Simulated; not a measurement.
## MoSe2 (P6_3/mmc), one atom moved along a line

These are results of DFT PBE+D3(BJ), scalar-relativistic, plane waves, PAW, not measurements. The runs took a 420 eV cutoff, a Γ-centred 12×12×2 mesh and Gaussian smearing (0.05 eV). No spin polarisation. Energies are free energies at this smearing, counted from the undisturbed cell; pressure is positive in compression.

The undisturbed cell (relaxed at this level):

```yaml
crystal:
  lattice:
    - [3.27620, 0.00000, 0.00000]
    - [-1.63810, 2.83727, 0.00000]
    - [0.00000, 0.00000, 12.73177]
  atoms:
    - { symbol: Mo, position: [0.33333, 0.66667, 0.25000] }
    - { symbol: Mo, position: [0.66667, 0.33333, 0.75000] }
    - { symbol: Se, position: [0.33333, 0.66667, 0.61848] }
    - { symbol: Se, position: [0.66667, 0.33333, 0.11848] }
    - { symbol: Se, position: [0.33333, 0.66667, 0.88152] }
    - { symbol: Se, position: [0.66667, 0.33333, 0.38152] }
```

Atom 3 (Se) is moved by x along the Cartesian unit vector (-0.500, -0.866, 0.000); the cell and all other atoms stay fixed.

```tsv
x (Å)	ΔE (meV/cell)
-0.1000	42.1
-0.0600	15.2
-0.0200	1.7
0.0000	0.0
0.0300	3.8
0.0400	6.7
0.0500	10.5
0.0700	20.6
0.0800	26.9
0.0900	34.1
```

**Question.** Predict the gap on the mesh (eV) at each point.

**Answer.**
```tsv
x (Å)	gap on the mesh (eV)
-0.1000	0.75
-0.0600	0.76
-0.0200	0.77
0.0000	0.77
0.0300	0.77
0.0400	0.76
0.0500	0.76
0.0700	0.76
0.0800	0.76
0.0900	0.75
```

Cost: 10 runs of about 3.5 core-minutes in all, on AMD EPYC 9R45 (Zen 5) (shared hosts).